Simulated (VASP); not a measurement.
Bi2Pd (Froodite):

```
Bi Pd
1.0
     6.37000   -2.12500    0.00000
     6.37000    2.12500    0.00000
    -1.23385    0.00000    5.52900
Bi Pd
4 2
Direct
  0.42400 0.42400 0.20400
  0.57600 0.57600 0.79600
  0.84400 0.84400 0.67900
  0.15600 0.15600 0.32100
  0.77400 0.77400 0.18000
  0.22600 0.22600 0.82000
```

| Property | Result |
| --- | --- |
| Program | VASP 6.6.1 |
| Task | relaxation of cell and atoms |
| Functional | RPBE |
| Dispersion | D3 |
| Potentials or basis | VASP PAW PBE potentials, release 64 (Bi_d, Pd) |
| Cutoff | 600 eV |
| k mesh | 5 × 5 × 4 |
| Occupations | fermi-dirac, width 0.05 eV |
| Spin | no spin polarisation |

At the start: pressure 3.4 GPa; volume 24.95 Å³/atom.

Q: Where does the relaxation end?

A: Over 20 steps the energy falls by 20.5 meV/atom and the volume is 25.62 Å³/atom (+2.7 %); space group C2/m (No. 12, to 0.05 Å).

The path:
| step | energy change (eV) | largest force (eV/Å) | pressure (GPa) | volume (Å³) |
| --- | --- | --- | --- | --- |
| 1 | 0.0000 | 0.5889 | 3.44 | 149.68 |
| 2 | -0.0404 | 0.1105 | -2.68 | 161.59 |
| 3 | -0.0865 | 0.2512 | -0.35 | 156.34 |
| 4 | -0.0968 | 0.2058 | -0.25 | 155.66 |
| 5 | -0.1090 | 0.1018 | 0.14 | 153.70 |
| 6 | -0.1126 | 0.0808 | -0.12 | 153.96 |
| 7 | -0.1130 | 0.0979 | -0.23 | 154.08 |
| 8 | -0.1152 | 0.0674 | 0.28 | 152.95 |
| 9 | -0.1152 | 0.0703 | 0.23 | 153.07 |
| 10 | -0.1174 | 0.0724 | 0.10 | 153.34 |
| 11 | -0.1186 | 0.0872 | -0.02 | 153.66 |
| 12 | -0.1205 | 0.0488 | -0.02 | 153.66 |
| 13 | -0.1211 | 0.0308 | -0.01 | 153.66 |
| 14 | -0.1209 | 0.0355 | 0.02 | 153.66 |
| 15 | -0.1213 | 0.0336 | 0.00 | 153.66 |
| 16 | -0.1226 | 0.0195 | 0.01 | 153.67 |
| 17 | -0.1229 | 0.0257 | 0.03 | 153.67 |
| 18 | -0.1231 | 0.0135 | -0.08 | 153.88 |
| 19 | -0.1231 | 0.0151 | -0.08 | 153.88 |
| 20 | -0.1233 | 0.0081 | -0.03 | 153.73 |

Final structure:
```xyz
6
Lattice="6.3504 -2.1576 -0.0340 6.3504 2.1576 -0.0340 -1.2601 0.0000 5.6167" Properties=species:S:1:pos:R:3 pbc="T T T"
Bi    5.2357    0.0000    1.1587
Bi    6.2050    0.0000    4.3900
Bi    9.8492    0.0000    3.7946
Bi    1.5916    0.0000    1.7541
Pd    9.6875    0.0000    0.9490
Pd    1.7532    0.0000    4.5997
```

Caveat: the PAW data sets were made with another functional, which shifts forces and pressure a little; pairwise dispersion overbinds metals, which lowers pressure and volume.

Time and hardware: the RPBE+D3 cell relaxation behind this (6 atoms in its input) took 60 min of wall time on one MPI rank of AMD EPYC 9R45 (Zen 5). Command: `mpirun -np 1 vasp_std > vasp.out`. The host was shared, so the time is rough.
